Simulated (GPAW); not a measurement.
# LiMg in GPAW: convergence with k mesh

The system is LiMg.

```xyz
2
Lattice="3.4153 0.0000 0.0000 0.0000 3.4153 0.0000 0.0000 0.0000 3.4153" Properties=species:S:1:pos:R:3 pbc="T T T"
Mg    1.7077    1.7077    1.7077
Li    0.0000    0.0000    0.0000
```

The cell comes from a database or a generator and needn't be the stable form of this composition.

```yaml
Program: GPAW 26.7.0
Task: convergence study
Functional: PBEsol
Potentials_or_basis: PAW data sets generated in the run's folder for this functional
Cutoff: 800 eV
Basis: pw
k_mesh: 2 × 2 × 2
Occupations: fermi-dirac, width 0.05 eV
Spin: no spin polarisation
```

These are the settings of the first run; the series varies k mesh, with any setting tied to it.

Hardware: 1 thread of Arm Neoverse V2 (shared host).

```
      k mesh  energy less the tightest run, at zero smearing (meV/atom)  pressure (GPa)  SCF cycles  CPU time (s)  peak memory (GiB)
   2 × 2 × 2                                                     211.01           -1.42           9           4.4               0.14
   3 × 3 × 3                                                     112.95            0.29           9           4.3               0.14
   4 × 4 × 4                                                     -18.13           -0.51           9           6.5               0.14
   5 × 5 × 5                                                      -0.75            0.11           8           6.3               0.15
   6 × 6 × 6                                                      32.09            0.09           8           8.9               0.15
   7 × 7 × 7                                                     -10.67           -0.12           9           9.5               0.15
   9 × 9 × 9                                                      10.68            0.08           8            14               0.16
10 × 10 × 10                                                       0.00           -0.06           8            20               0.18
```

Not settled before the last step: the energy (to 1 meV/atom), the pressure (to 0.1 GPa). Meshes of other sizes hit other points, so gaps and Fermi surfaces needn't settle smoothly. The tightest run that finished is the yardstick and may itself not be fully converged.
